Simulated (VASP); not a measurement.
FeNi (Tetrataenite), 2 atoms in the cell. The structure is tetragonal, space group P4/mmm (No. 123). The conventional cell has a = 2.533 Å, b = 2.533 Å, c = 3.582 Å, α = 90.00°, β = 90.00°, γ = 90.00°. Ni (site symmetry 4/mmm) is surrounded by 8 Fe at 2.53 Å and 4 Ni at 2.53 Å. Fe (site symmetry 4/mmm) has 8 Ni at 2.53 Å and 4 Fe at 2.53 Å as nearest neighbours. 

```yaml
Program: VASP 6.6.1
Task: band structure
Functional: PBE
Potentials_or_basis: VASP PAW PBE potentials, release 64 (Ni, Fe)
Cutoff: 520 eV
k_mesh: 10 × 10 × 8
Occupations: fermi-dirac, width 0.05 eV
Spin: collinear spin, ferromagnetic start
Starting_moments: "[1.0, 3.0] μB"
Further_INCAR_settings: ALGO = Normal; EDIFF = 1e-06; NBANDS = 20
```

Potentials or basis: VASP PAW PBE potentials, release 64 (Ni, Fe).

The run is started by

```console
$ cat potpaw_PBE.64/Ni/POTCAR potpaw_PBE.64/Fe/POTCAR > POTCAR
$ cp INCAR.step1 INCAR
$ cp KPOINTS.step1 KPOINTS
$ mpirun -np 1 vasp_std > vasp.out
$ cp INCAR.step2 INCAR
$ cp KPOINTS.step2 KPOINTS
$ mpirun -np 1 vasp_std > vasp.out
```

Hardware: 1 thread of Intel(R) Xeon(R) 6975P-C (Granite Rapids), with other jobs on the host.

Problem. Estimate the wall time of this run.

Solution. Wall time 52 s on 1 thread of Intel(R) Xeon(R) 6975P-C (Granite Rapids), on a shared host, peak memory 0.19 GiB. Counts: scf iterations 7, k points 90.
